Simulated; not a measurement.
CaF₂: moving F off its site

CaF₂, P4/mmm, a = 3.620 Å, c = 2.920 Å. This isn't the usual stable structure of the compound. The program: LDA, PAW, 420 eV, Γ-centred 6×6×6 mesh on 12 atoms, Gaussian smearing 0.05 eV; no spin polarisation.

```xyz
12
Lattice="0.0000 0.0000 5.8398 -3.6198 -3.6198 2.9199 3.6198 -3.6198 2.9199" Properties=species:S:1:pos:R:3 pbc="T T T"
Ca    0.0000   -3.6198    4.3798
Ca    0.0000   -3.6198    7.2997
Ca   -3.6198   -3.6198    4.3798
Ca   -3.6198   -3.6198    7.2997
F     0.0000   -5.4297    5.8398
F     0.0000   -5.4297    8.7597
F     0.0000   -1.8099    2.9199
F     0.0000   -1.8099    5.8398
F    -1.8099   -3.6198    5.8398
F    -1.8099   -3.6198    2.9199
F     1.8099   -3.6198    5.8398
F     1.8099   -3.6198    2.9199
```

Atom 5 (F) moves by x along the unit vector (0.000, 0.778, -0.628), with its periodic images; all else is held. y is the free energy of the cell over the start, F the force along the path summed over the moved atoms. Symmetry makes y even in x.

```
  x (Å) y (meV) F (eV/Å)
-0.1000        ?         ?
-0.0333     3.44      0.21
 0.0000     0.00      0.00
 0.0500     7.77     -0.31
 0.0667    13.88     -0.42
 0.0833    21.74     -0.53
```

Problem. Fit y = c2 x² + c4 x⁴ to the energies of the other rows, give the force constant, and predict energy and force of the missing row.

Solution. Least squares on the rows shown. y = 3095.2 x² + 5462.6 x⁴. The force constant is 2 c2 = 6.19 eV/Å² (for all images moving together, not for a lone atom). The force −dy/dx at the missing row is 0.64 eV/Å (computed 0.64). At x = -0.1000 the fit asked for gives 31.50 meV. The run gave 31.49 meV, so the fit is 0.01 meV too high, a small miss on the scale of the series. The form still works here, 20 % of the fitted range beyond its end.

Cost: 6 runs of about 9 core-minutes in all, on AMD EPYC (Zen 3) (shared hosts).